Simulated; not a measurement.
**I: the effect of functional**

Crystal: I.

```xyz
4
Lattice="3.5859 -2.3627 0.0000 3.5859 2.3627 0.0000 0.0000 0.0000 9.6611" Properties=species:S:1:pos:R:3 pbc="T T T"
I     3.5859   -0.7055    3.7137
I     3.5859    1.6572    1.1168
I     3.5859    0.7055    5.9474
I     3.5859   -1.6572    8.5443
```

The cell isn't the ideal one: volume scaled by 0.96.

Alike in all runs:

| Quantity | Value |
| --- | --- |
| Program | unnamed code |
| Task | single point |
| Potentials or basis | all-electron LAPW, scalar-relativistic |
| Basis error allowed | 0.002 eV/atom |
| k mesh | 7 × 7 × 3 |
| Occupations | fermi-dirac, width 0.05 eV |
| Spin | no spin polarisation |

Q: One run gave: gap on the mesh 1.33 eV; pressure 0.2 GPa; largest force 1.10 eV/Å. Which functional did it use?
A. LDA
B. r2SCAN
C. PBEsol

A: A.

| functional | cutoff | gap on the mesh (eV) | pressure (GPa) | largest force (eV/Å) |
| --- | --- | --- | --- | --- |
| LDA | 263 eV (chosen from the basis error) | 1.33 | 0.2 | 1.10 |
| PBEsol | 262 eV (chosen from the basis error) | 1.38 | 1.2 | 1.14 |
| r2SCAN | 262 eV (chosen from the basis error) | 1.70 | 2.5 | 1.02 |

Caveats: spin-orbit coupling is left out, which moves the levels of the heavy elements; an odd mesh through Γ misses points on the zone boundary, where band edges often lie; forces of over 1 eV/Å show positions far from the minimum, so gaps and moduli don't describe the material at rest.

Runs at the PBE level aren't shown here.

Wall times with 4 atoms in the input: LDA single point, 24 s on 2 threads of Arm Neoverse V2; r2SCAN single point, 28 s on 2 threads of Arm Neoverse V2; PBEsol single point, 35 s on 2 threads of Arm Neoverse V1. The times give a sense of scale, and aren't a controlled comparison. The hosts were shared with other jobs. The program was a development build.
